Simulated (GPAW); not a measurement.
WC (Qusongite):

```xyz
2
Lattice="2.9065 0.0000 0.0000 -1.4532 2.5171 0.0000 0.0000 0.0000 2.8366" Properties=species:S:1:pos:R:3 pbc="T T T"
W     0.0000    0.0000    0.0000
C     1.4533    0.8390    1.4183
```

```yaml
Program: GPAW 26.7.0
Task: relaxation of cell and atoms
Functional: RPBE
Potentials_or_basis: the program's PAW data sets (release 1.2.1) made for this functional
Cutoff: 800 eV
Basis: pw
k_mesh: 10 × 10 × 9
Occupations: fermi-dirac, width 0.05 eV
Spin: no spin polarisation
```

At the start: pressure 10.5 GPa; volume 10.38 Å³/atom.

Q: How do energy, volume and symmetry change on relaxing?

A: Over 5 steps the energy falls by 9.4 meV/atom and the volume is 10.66 Å³/atom (+2.7 %); space group P-6m2 (No. 187, to 0.05 Å).

Step by step:
```
step  energy change (eV)  largest force (eV/Å)  pressure (GPa)  volume (Å³)
   1              0.0000                0.0000           10.55        20.75
   2             -0.0148                0.0000            4.56        21.06
   3             -0.0187                0.0000            0.14        21.30
   4             -0.0187                0.0000           -0.03        21.31
   5             -0.0188                0.0000           -0.06        21.32
```

Final structure:
```xyz
2
Lattice="2.9346 0.0000 0.0000 -1.4673 2.5414 0.0000 0.0000 0.0000 2.8582" Properties=species:S:1:pos:R:3 pbc="T T T"
W     0.0000    0.0000    0.0000
C     1.4673    0.8471    1.4291
```

Caveat: the real-space grid changes only in steps as the cell moves.

The RPBE cell relaxation behind this (2 atoms in its input) took 79 s of wall time on one thread of Arm Neoverse V1. The host was shared, so the time is rough.
